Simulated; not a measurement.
# CoPd3 (Pm-3m): reference runs

How does CoPd3 come out in PBE? The cell is run as given and disturbed.

Everything below comes from runs of the program. Logs are shortened: lines on timing, memory, paths and dates and some standing lists are left out, and cuts for length are marked.

**1. The crystal as given**

The structure is cubic, space group Pm-3m (No. 221). Conventional cell: a = 3.850 Å, b = 3.850 Å, c = 3.850 Å, α = 90.00°, β = 90.00°, γ = 90.00°. Around Pd (site symmetry 4/mmm) lie 8 Pd at 2.72 Å and 4 Co at 2.72 Å. Co (site symmetry m-3m) is surrounded by 12 Pd at 2.72 Å.

The cell comes from a database or a generator and needn't be the stable form of this composition.

**2. Single point, PBE, collinear spin, ferromagnetic start**

input.yaml reads:

```yaml
crystal:
  lattice:
    - [3.85037485, 0.0, 0.0]
    - [0.0, 3.85037485, 0.0]
    - [0.0, 0.0, 3.85037485]
  atoms:
    - { symbol: Pd, position: [0.5, 0.5, 0.0] }
    - { symbol: Pd, position: [0.5, 0.0, 0.5] }
    - { symbol: Pd, position: [0.0, 0.5, 0.5] }
    - { symbol: Co, position: [0.0, 0.0, 0.0], spin: 2.0 }
hamiltonian:
  xc: pbe
  pseudopotentials: { kind: paw }
magnetization:
  spin_polarized: true
kpoints:
  mp_grid: { grid: [7, 7, 7] }
scf:
  occupations: { method: fermi_dirac, width: 0.05 }
output:
  forces: true
  stress: true
  eigenvalues: true
```

Potentials or basis: built-in PAW.

Launch:

```bash
dft run input.yaml --threads 2 --pin off --max-ram 5120MiB --backend cpu --events-out ev --progress --plain --runs-dir out
```

Output:

```text
Warning: RAYON_NUM_THREADS=2 ignored (pool sized by the plan → 2); use --threads N
Engine: dft, x86_64-unknown-linux-gnu
Pseudopotentials: kind: paw
Pseudopotential: Pd, paw, valence charge 18, recommended cutoff 420 eV (normal), Pd.paw
Pseudopotential: Co, paw, valence charge 17, recommended cutoff 420 eV (normal), Co.paw
Functional definition: PBE
  parameter kappa = 0.804
  parameter beta = 0.06672455060314922
  exchange = pbe_x(kappa = kappa, mu = beta*pi^2/3)
  correlation = pbe_c(beta = beta)
Crystal: 4 atoms, lattice volume = 57.083 Å³
Basis set: ecut = 420 eV, 1141 PW (Γ), exchange–correlation on 54×54×54 points (8 copies of the dense FFT grid, shifted against one another)
Bands: 44, of which v1, the nominal top of the filled ones, is band 36 counted from 1 (35 counted from 0)
Symmetry: 48 space group operations
Space group: Pm-3m (ITA 221), of the structure as read, at distance tolerance 3.9e-5 Å
Magnetic group: BNS 221.92 (UNI 1594), of the structure as read, at distance tolerance 3.9e-5 Å
k-points: 20 of 343
Non-local potential: Pd, projectors of the file, l = 0: 2, l = 1: 2, l = 2: 2, l = 3: 1
Non-local potential: Co, projectors of the file, l = 0: 3, l = 1: 2, l = 2: 3, l = 3: 1
PAW form: soft (Blöchl's): semilocal exchange-correlation on the pseudo side does not see the compensation charge
PAW one-centre angular grid: Pd, 590 points (default); XC on 64 Gauss nodes
PAW one-centre angular grid: Co, 590 points (default); XC on 64 Gauss nodes
Initial density: superposition of atomic densities (chi_scale 0.1, normalization cell)
Starting moments: Σ|m| = 2 μB on 1 of 4 sites
Initial wavefunctions: pseudopotential atomic-orbital guess
Functional: x = pbe(κ = 0.804, μ = 0.2195149727645171), c = pbe(β = 0.06672455060314922)
SCF iter   1: F=—  HF=-26047.441531 eV  |F-HF|=—  |Δ(HF+E_count)|=         —  Δρ=1.46e-1 (↑9.08e-2 ↓1.46e-1)  dr2=3.96e1  dr2_m=8.50e-1  M=1.664 μB ∫|m|=1.732 μB  β_m=0.30  ethr=3.10e-3  ⟨swp⟩=6.2  Hψ=6284  notcnv=0
Mixer restart at iter 1: flushing history
preconditioner: auto → Kerker (q_TF=auto, 2.829 Å⁻¹)  [metal: Δε(μ)=0.040 eV  Ē_g=7.844 eV  σ=0.050 eV  W_gap=0.20  n_scr=26 (ndim 8)  ℏωp=30.7 eV  f_vac=0.000  D(μ)=5.94/eV (n_scr^D=80)]
spin=Collinear: Kerker preconditioning applied to the charge; magnetization (m = ρ↑ − ρ↓) channel mixes plain (no charge-response kernel on spin).
SCF iter   2: F=—  HF=-26045.712614 eV  |F-HF|=—  |Δ(HF+E_count)|=    1.73e0  Δρ=5.91e-2 (↑3.90e-2 ↓5.91e-2)  dr2=7.96e0  dr2_m=6.91e-2  M=2.196 μB ∫|m|=2.306 μB  β_m=0.38  ethr=3.10e-3  ⟨swp⟩=3.0  Hψ=3963  notcnv=0  defer=64
SCF iter   3: F=—  HF=-26044.604630 eV  |F-HF|=—  |Δ(HF+E_count)|=    1.11e0  Δρ=2.52e-2 (↑2.29e-2 ↓2.52e-2)  dr2=1.03e0  dr2_m=1.32e-1  M=2.587 μB ∫|m|=2.725 μB  β_m=0.47  ethr=3.10e-3  ⟨swp⟩=2.3  Hψ=3057  notcnv=0  defer=67
SCF iter   4: F=—  HF=-26044.493747 eV  |F-HF|=—  |Δ(HF+E_count)|=   1.11e-1  Δρ=2.66e-2 (↑1.43e-2 ↓2.66e-2)  dr2=1.86e-1  dr2_m=1.37e-1  M=2.868 μB ∫|m|=3.047 μB  β_m=0.68  ethr=1.45e-3  ⟨swp⟩=2.3  Hψ=2179  notcnv=0  defer=68
SCF iter   5: F=—  HF=-26044.525299 eV  |F-HF|=—  |Δ(HF+E_count)|=         —  Δρ=1.48e-2 (↑2.55e-3 ↓1.48e-2)  dr2=1.41e-1  dr2_m=2.15e-2  M=3.035 μB ∫|m|=3.283 μB  β_m=0.68  ethr=2.62e-4  ⟨swp⟩=2.0  Hψ=3669  notcnv=0  defer=69
Mixer restart at iter 5: flushing history
SCF iter   6: F=—  HF=-26044.547124 eV  |F-HF|=—  |Δ(HF+E_count)|=   2.18e-2  Δρ=7.18e-3 (↑7.18e-3 ↓4.46e-3)  dr2=2.43e-2  dr2_m=1.30e-3  M=3.015 μB ∫|m|=3.270 μB  β_m=0.60  ethr=1.98e-4  ⟨swp⟩=2.9  Hψ=3509  notcnv=0  defer=69
SCF iter   7: F=—  HF=-26044.533369 eV  |F-HF|=—  |Δ(HF+E_count)|=   1.38e-2  Δρ=4.38e-3 (↑9.18e-4 ↓4.38e-3)  dr2=1.71e-2  dr2_m=2.07e-3  M=3.031 μB ∫|m|=3.290 μB  β_m=0.63  ethr=3.43e-5  ⟨swp⟩=2.0  Hψ=3747  notcnv=0  defer=69
SCF iter   8: F=—  HF=-26044.532224 eV  |F-HF|=—  |Δ(HF+E_count)|=   1.15e-3  Δρ=1.16e-3 (↑5.74e-4 ↓1.16e-3)  dr2=5.21e-4  dr2_m=1.13e-4  M=3.022 μB ∫|m|=3.283 μB  β_m=0.82  ethr=2.40e-5  ⟨swp⟩=2.0  Hψ=2292  notcnv=0  defer=69
SCF iter   9: F=—  HF=-26044.532630 eV  |F-HF|=—  |Δ(HF+E_count)|=   4.06e-4  Δρ=8.01e-4 (↑5.64e-4 ↓8.01e-4)  dr2=3.80e-4  dr2_m=2.71e-5  M=3.021 μB ∫|m|=3.284 μB  β_m=0.84  ethr=7.34e-7  ⟨swp⟩=2.0  Hψ=2869  notcnv=0  defer=69
SCF iter  10: F=—  HF=-26044.532716 eV  |F-HF|=—  |Δ(HF+E_count)|=   8.63e-5  Δρ=2.36e-4 (↑1.56e-4 ↓2.36e-4)  dr2=1.80e-5  dr2_m=8.22e-6  M=3.020 μB ∫|m|=3.284 μB  β_m=0.92  ethr=5.35e-7  ⟨swp⟩=2.0  Hψ=3153  notcnv=0  defer=69
SCF iter  11: F=—  HF=-26044.532728 eV  |F-HF|=—  |Δ(HF+E_count)|=   1.24e-5  Δρ=1.53e-4 (↑2.70e-5 ↓1.53e-4)  dr2=5.33e-6  dr2_m=2.61e-6  M=3.020 μB ∫|m|=3.284 μB  β_m=0.96  ethr=2.54e-8  ⟨swp⟩=2.0  Hψ=3159  notcnv=0  defer=69
SCF iter  12: F=—  HF=-26044.532739 eV  |F-HF|=—  |Δ(HF+E_count)|=   1.05e-5  Δρ=5.73e-5 (↑2.88e-5 ↓5.73e-5)  dr2=2.26e-6  dr2_m=3.32e-7  M=3.020 μB ∫|m|=3.284 μB  β_m=0.98  ethr=7.51e-9  ⟨swp⟩=2.0  Hψ=3176  notcnv=0  defer=69
SCF iter  13: F=—  HF=-26044.532741 eV  |F-HF|=—  |Δ(HF+E_count)|=   1.88e-6  Δρ=1.42e-5 (↑5.89e-6 ↓1.42e-5)  dr2=1.43e-7  dr2_m=1.83e-8  M=3.020 μB ∫|m|=3.284 μB  β_m=0.99  ethr=3.18e-9  ⟨swp⟩=2.0  Hψ=3149  notcnv=0  defer=69
SCF iter  14: F=—  HF=-26044.532741 eV  |F-HF|=—  |Δ(HF+E_count)|=   8.69e-8  Δρ=3.20e-6 (↑1.36e-6 ↓3.20e-6)  dr2=8.40e-9  dr2_m=1.34e-9  M=3.019 μB ∫|m|=3.284 μB  β_m=1.00  ethr=2.02e-10  ⟨swp⟩=2.0  Hψ=3152  notcnv=0  defer=69
SCF iter  15: F=-26044.532741 eV  HF=-26044.532741 eV  |F-HF|=5.60e-10  |Δ(HF+E_count)|=  1.53e-10  Δρ=1.16e-6 (↑2.46e-7 ↓1.16e-6)  dr2=7.76e-10  dr2_m=1.41e-10  M=3.019 μB ∫|m|=3.284 μB  ethr=1.18e-11  ⟨swp⟩=7.5  Hψ=5796  notcnv=0
SCF 1 converged in 15 iterations: F = -26044.532741 eV  dr2 = 7.76e-10
SCF converged after 15 iterations
Magnetization: 3.0194 μB (37.0097 up, 33.9903 down)
Absolute magnetization: 3.2836 μB (∫|ρ↑−ρ↓|, with the PAW one-centre terms)
Spin contamination: 0.0776 ħ² per cell (⟨S²⟩ above its minimum at these occupations)
Per-site moments (μB) at R_I (Å): [(0.35204258774670427, 1.1230832936998687), (0.35204258774670405, 1.1230832936998687), (0.3520425877467038, 1.1230832936998687), (2.0801406113594885, 1.1230832936998687)]
Free energy (F): -26044.532741 eV
Harris-Foulkes:  -26044.532741 eV  (|F-HF|=5.60e-10)
Internal energy: -26044.484237 eV  (E = F + TS)
E sigma→0 (E₀):  -26044.508489 eV
Entropy (-TS):   -0.048504 eV (-12.126 meV/atom)
Fermi energy:    19.023358 eV
--- Per-component energies (eV) ---
  E_band       = -704.591409
  E_kinetic    = 1989.588309
  E_local      = -8322.890493  (includes V_loc(G=0)·N_el)
  E_nonlocal   = 1108.759354
  E_hartree    = 3418.307563
  E_xc         = -663.793816
  E_vxc        = -838.399015  (∫ρ·V_xc dr)
  E_paw        = -12766.865847  (= ΣΔE_a)
  E_vpaw       = -1478.264264  (= ΣTr[D̂ρ^β])
  E_aug_tail   = 0.000700  (compensation charges beyond the density's cutoff)
  E_ewald      = -10807.590007
  E_smearing   = -0.048504  (= −TS)
  E_closure    = 0.000000  (closes the sum)
  Σ components = -26044.532741   (vs F -26044.532741, Δ=0.00e0)
--- Forces (eV/Å), atoms counted from 1 ---
  atom   1  Pd     0.00000000     0.00000000     0.00000000
  atom   2  Pd     0.00000000    -0.00000000    -0.00000000
  atom   3  Pd     0.00000000     0.00000000     0.00000000
  atom   4  Co    -0.00000000     0.00000000     0.00000000
  max |Σ_I F_I| component: 1.23e-28 eV/Å
--- Stress (GPa, compression-positive) ---
        1.778089       0.000000       0.000000
       -0.000000       1.778089       0.000000
        0.000000       0.000000       1.778089
  P = ⅓ Tr σ = 1.7781 GPa (17.781 kbar)
--- Band table (eV; the first three rows and the last of 40) ---
  k-point 0 ↑: bands = ["-77.3072", "-65.4930", "-65.4303", "-65.4303", "-40.5682", "-40.5682", "-40.5682", "-31.3448", "-31.3448", "-31.3448", "-31.1595", "-31.1595", "-31.1595", "-31.0365", "-31.0365", "-31.0365", "11.3955", "13.1251", "13.7571", "13.7571", "13.7991", "13.7991", "13.7991", "15.9315", "15.9315", "15.9315", "17.3147", "17.3147", "18.1924", "18.1924", "18.1924", "18.2888", "18.2888", "18.7167", "19.0510", "19.0510", "19.0510", "21.8088", "21.8088", "21.8088", "28.6011", "28.9269", "28.9269", "31.2023"]
  k-point 1 ↑: bands = ["-77.3071", "-65.4903", "-65.4330", "-65.4303", "-40.5682", "-40.5681", "-40.5681", "-31.3363", "-31.3363", "-31.3306", "-31.1620", "-31.1620", "-31.1601", "-31.0526", "-31.0428", "-31.0428", "11.6402", "13.2751", "13.8387", "13.8842", "13.9192", "13.9287", "13.9287", "15.8185", "16.0234", "16.0234", "17.2111", "17.3524", "17.8045", "17.8045", "18.1088", "18.1874", "18.2275", "18.5668", "18.5988", "18.5988", "19.0515", "20.7388", "22.6347", "22.6347", "28.5724", "28.9386", "30.1117", "31.0173"]
  k-point 2 ↑: bands = ["-77.3071", "-65.4828", "-65.4404", "-65.4302", "-40.5682", "-40.5680", "-40.5680", "-31.3144", "-31.3144", "-31.2905", "-31.1698", "-31.1698", "-31.1616", "-31.0970", "-31.0574", "-31.0574", "12.3307", "13.6603", "14.0210", "14.1231", "14.3122", "14.3122", "14.3444", "15.5169", "16.2944", "16.2944", "16.8478", "16.8478", "16.9479", "17.4494", "17.6525", "17.9583", "17.9583", "17.9662", "18.1774", "18.2735", "18.8156", "19.0524", "24.2728", "24.2728", "28.2503", "29.0019", "29.8738", "29.8738"]
  k-point 19 ↓: bands = ["-74.8886", "-65.1488", "-65.1457", "-65.1457", "-38.2041", "-38.2041", "-38.2040", "-31.1235", "-31.0011", "-30.9996", "-30.9996", "-30.7532", "-30.7532", "-30.7467", "-30.7388", "-30.7388", "13.4218", "13.9877", "14.1263", "14.1263", "15.9410", "15.9410", "16.1017", "16.4173", "16.6769", "16.6769", "17.0370", "17.0370", "18.1719", "18.1719", "18.7372", "18.7876", "19.0339", "19.2382", "19.2382", "19.5217", "19.5217", "20.4029", "20.4029", "20.6804", "25.6794", "26.1037", "26.1037", "26.9099"]
```

Run time: 8 s. Hardware: 2 threads of Intel Xeon Platinum 8375C at 2.90GHz (Ice Lake), shared host; peak memory 0.46 GiB.

What came out:

* Free energy: -26044.5327 eV
* Pressure: 1.8 GPa
* Band gap on the k mesh: none (metal or under the smearing width)
* Net moment: 3.02 μB per cell
* Absolute moment: 3.28 μB per cell
* Site moments: Pd +0.35; Co +2.08 μB

(Continued in part 2 of 2.)
